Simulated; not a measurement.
**WS2: Mn on a W site**

Level of theory: DFT PBE, scalar-relativistic, plane waves, PAW. Run with 420 eV cutoff, 2×2×2 k-mesh, shifted by half a step, Gaussian smearing of 0.01 eV, collinear spin.

Host crystal, relaxed:

```cif
data_structure
_symmetry_space_group_name_H-M 'P 1'
_symmetry_Int_Tables_number 1
_cell_length_a 7.6977
_cell_length_b 7.6977
_cell_length_c 7.6977
_cell_angle_alpha 23.900
_cell_angle_beta 23.900
_cell_angle_gamma 23.900
_cell_volume 65.78
loop_
_atom_site_label
_atom_site_type_symbol
_atom_site_fract_x
_atom_site_fract_y
_atom_site_fract_z
_atom_site_occupancy
W1 W 0.00068 0.00068 0.00068 1
S1 S 0.40407 0.40407 0.40407 1
S2 S 0.26395 0.26395 0.26395 1
```

Supercell of 39 atoms, rows in host cell vectors: -2 1 2; 2 -2 1; 1 2 -2. Atoms relax at the host's cell from a start displaced at random by 0.05 Å near the defect, so other minima may exist. The cell is small, so energies carry finite-size errors of tenths of an eV. The host's Kohn–Sham gap is 1.64 eV.

Spin-orbit coupling is left out, which matters for the bands and energies of heavy elements. Starting moments were lost in some runs.

Defect: Mn on a W site, charge -1.

Command:

```bash
dft run input.yaml --threads 4 --pin off --max-ram 10240MiB --backend cpu --events-out ev --progress --plain --runs-dir out
```

The input:

```yaml
crystal:
  lattice:
    - [-4.781620989, -4.601116942, 7.4744493696]
    - [6.375494652, -1.8404467768, 7.4744493696]
    - [-1.593873663, 6.4415637188, 7.4744493696]
  atoms:
    - { symbol: Mn, position: [0.6825706592, 0.0747292684, 0.2451464249], spin: 4.0 }
    - { symbol: W, position: [0.002810016, 0.0040641189, -0.0046133145] }
    - { symbol: W, position: [0.4650515474, 0.3836562968, 0.1535005481] }
    - { symbol: W, position: [0.9234368733, 0.7725740855, 0.3062443962] }
    - { symbol: W, position: [0.3857911752, 0.1534930662, 0.4628428612] }
    - { symbol: W, position: [0.846936779, 0.5401525798, 0.6151260621] }
    - { symbol: W, position: [0.7752054167, 0.3079362487, 0.9191957906] }
    - { symbol: W, position: [0.2323449327, 0.6930658534, 0.0768096418] }
    - { symbol: W, position: [0.1553043522, 0.4634368603, 0.3834631004] }
    - { symbol: W, position: [0.6147886648, 0.8475508607, 0.5397866089] }
    - { symbol: W, position: [0.0791473219, 0.2325863928, 0.6904899459] }
    - { symbol: W, position: [0.5406463939, 0.615142586, 0.8464285082] }
    - { symbol: W, position: [0.308076115, 0.9233171964, 0.7707495874] }
    - { symbol: S, position: [0.0972550117, 0.4825377273, 0.6325098146] }
    - { symbol: S, position: [0.4056453188, 0.4037342997, 0.402571895] }
    - { symbol: S, position: [0.8656049085, 0.7903346916, 0.5561299583] }
    - { symbol: S, position: [0.3281579911, 0.1729190157, 0.7115659094] }
    - { symbol: S, position: [0.7900835064, 0.5581673739, 0.8653419838] }
    - { symbol: S, position: [0.2505771231, 0.9428299313, 0.0201922039] }
    - { symbol: S, position: [0.1730449473, 0.7139199926, 0.3253380044] }
    - { symbol: S, position: [0.635031763, 0.0949704125, 0.4764511419] }
    - { symbol: S, position: [0.5576636673, 0.8654229904, 0.7893032796] }
    - { symbol: S, position: [0.022608602, 0.2517833265, 0.9392785624] }
    - { symbol: S, position: [0.4830616452, 0.6332059353, 0.0959183253] }
    - { symbol: S, position: [0.9290408744, 0.0270776068, 0.2454932987] }
    - { symbol: S, position: [0.7163522908, 0.3105877651, 0.17555806] }
    - { symbol: S, position: [0.9571717822, 0.3424780864, 0.4924701308] }
    - { symbol: S, position: [0.2657609138, 0.2639594598, 0.2626896295] }
    - { symbol: S, position: [0.7257635749, 0.650382228, 0.4161568687] }
    - { symbol: S, position: [0.1877333198, 0.0326556386, 0.5712634093] }
    - { symbol: S, position: [0.6492323546, 0.4171903145, 0.7245353933] }
    - { symbol: S, position: [0.1095627906, 0.8019160324, 0.8793461498] }
    - { symbol: S, position: [0.0329654976, 0.5739065136, 0.1853009503] }
    - { symbol: S, position: [0.4998573987, 0.9576255756, 0.3380197011] }
    - { symbol: S, position: [0.417515209, 0.7251766352, 0.6491955508] }
    - { symbol: S, position: [0.8816167342, 0.1108936378, 0.7984204406] }
    - { symbol: S, position: [0.3430961699, 0.493231191, 0.9559468964] }
    - { symbol: S, position: [0.7951202323, 0.8952099388, 0.1140312814] }
    - { symbol: S, position: [0.5837137642, 0.1798728238, 0.0411350789] }
  host:
    lattice:
      - [1.593873663, 0.9202233884, 7.4744493696]
      - [-1.593873663, 0.9202233884, 7.4744493696]
      - [0.0, -1.8404467768, 7.4744493696]
    atoms:
      - { symbol: W, position: [0.0006774491, 0.0006774491, 0.0006774491] }
      - { symbol: S, position: [0.4040742703, 0.4040742703, 0.4040742703] }
      - { symbol: S, position: [0.2639482806, 0.2639482806, 0.2639482806] }
total_charge: -1
basis:
  ecutwfc: 420
  xc_grid: 2
kpoints:
  mp_grid: { grid: [2, 2, 2], shift: [0.5, 0.5, 0.5] }
hamiltonian:
  xc: pbe
scf:
  occupations: { method: gaussian, width: 0.01 }
output:
  forces: true
  stress: false
  eigenvalues: true
  populations: true
  charged_corrections:
    defect_position: [0.69298514, 0.07760053, 0.23144668]
    epsilon: [[11.5894, 0.0, 0.0], [0.0, 11.5894, 0.0], [0.0, 0.0, 3.2073]]
magnetization:
  spin_polarized: true
relax:
  adjacent_minimum: "off"
  f_tol: 0.025
  max_steps: 45
```

From the output:

```
Warning: RAYON_NUM_THREADS=4 ignored (pool sized by the plan → 4); use --threads N
Crystal: 39 atoms, lattice volume = 855.108 Å³
Basis set: ecut = 420 eV, 16705 PW (Γ), exchange–correlation on 144×144×144 points (8 copies of the dense FFT grid, shifted against one another)
Bands: 211, of which v1, the nominal top of the filled ones, is band 170 counted from 1 (169 counted from 0)
Symmetry: 1 space group operations
Space group: P1 (ITA 1), of the structure as read, at distance tolerance 9.5e-5 Å
k-points: 4 of 8 (time reversal used)
relax step   1: F+E_penalty+E_count = -151992.00504300 eV  Δ(F+E_penalty+E_count) = +0.000e0 eV  max|allowed force component| = 1.072e0 eV/Å  Δτ_max = 0.0000 Å
relax step   2: F+E_penalty+E_count = -151992.01444202 eV  Δ(F+E_penalty+E_count) = -9.399e-3 eV  max|allowed force component| = 5.864e-1 eV/Å  Δτ_max = 0.1024 Å
relax step   3: F+E_penalty+E_count = -151992.06672420 eV  Δ(F+E_penalty+E_count) = -5.228e-2 eV  max|allowed force component| = 3.278e-1 eV/Å  Δτ_max = 0.0905 Å
relax step   4: F+E_penalty+E_count = -151992.09937965 eV  Δ(F+E_penalty+E_count) = -3.266e-2 eV  max|allowed force component| = 2.229e-1 eV/Å  Δτ_max = 0.0729 Å
relax step   5: F+E_penalty+E_count = -151992.10757621 eV  Δ(F+E_penalty+E_count) = -8.197e-3 eV  max|allowed force component| = 7.599e-2 eV/Å  Δτ_max = 0.0186 Å
relax step   6: F+E_penalty+E_count = -151992.10979090 eV  Δ(F+E_penalty+E_count) = -2.215e-3 eV  max|allowed force component| = 5.167e-2 eV/Å  Δτ_max = 0.0153 Å
relax step   7: F+E_penalty+E_count = -151992.11004775 eV  Δ(F+E_penalty+E_count) = -2.568e-4 eV  max|allowed force component| = 1.044e-2 eV/Å  Δτ_max = 0.0028 Å
SCF converged after 10 iterations
Free energy (F): -151992.110048 eV
E sigma→0 (E₀):  -151992.110048 eV
Fermi energy:    8.949259 eV
```

The relaxation gained 0.11 eV in 7 steps. Time: 4.2 min on 4 threads of Intel(R) Xeon(R) 6975P-C (Granite Rapids), on a shared host, peak memory 3.9 GiB.